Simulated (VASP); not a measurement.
Runs of VASP 6.6.1 on ZrSeS. Symmetry: P3m1, No. 156, trigonal system. Conventional cell: a = 3.687 Å, b = 3.687 Å, c = 5.886 Å, α = 90.00°, β = 90.00°, γ = 120.00°. Around Zr (site symmetry 3m) lie 3 S at 2.55 Å and 3 Se at 2.69 Å. Se (site symmetry 3m) is surrounded by 3 Zr at 2.69 Å. S (site symmetry 3m) has 3 Zr at 2.55 Å as nearest neighbours. The cell comes from a database or a generator and needn't be the stable form of this composition.

| task | potentials or basis | cell | k mesh | cutoff (eV) | dipole correction | gap on the mesh (eV) | pressure (GPa) | largest force (eV/Å) |
| --- | --- | --- | --- | --- | --- | --- | --- | --- |
| single point | VASP PAW PBE potentials, release 64 (Zr_sv, Se, S) | P3m1, 23.09 Å³/atom | 9 × 9 × 6 | 520 | no | 0.45 | 0.0 | 0.02 |
| single point | VASP PAW PBE potentials, release 64 (Se, Zr_sv, S) | P3m1, 126.94 Å³/atom | 12 × 12 × 1 | 520 | yes | 0.62 | - | 0.02 |
| single point | VASP PAW PBE potentials, release 64 (Se, Zr_sv, S) | P3m1, 125.96 Å³/atom | 12 × 12 × 1 | 520 | yes | 0.59 | - | (a) |
| relaxation of cell and atoms | VASP PAW PBE potentials, release 64 (Zr_sv, Se, S) | relaxed | 9 × 9 × 6 | 600 | no | 0.45 | 0.0 | - |

Alike in all rows: level PBE+D3(BJ); no spin polarisation; smearing gaussian 0.02 eV.

**Question.** Fill in the values left out.

**Answer.** (a) 0.09.

Caveats: an odd mesh through Γ misses points on the zone boundary, where band edges often lie (some runs).

A k mesh can miss the band edges, and the runs leave out spin-orbit coupling on Se, Zr.

Wall-clock times with 3 atoms in the input: PBE+D3(BJ) single point (3 runs), 40 s to 6 min each; PBE+D3(BJ) cell relaxation, 10 min. They ran on one MPI rank of Intel Xeon 6975P-C (Granite Rapids). Launch command: `mpirun -np 1 vasp_std > vasp.out`. The times give a sense of scale, and aren't a controlled comparison. The hosts were shared, so the times are rough.
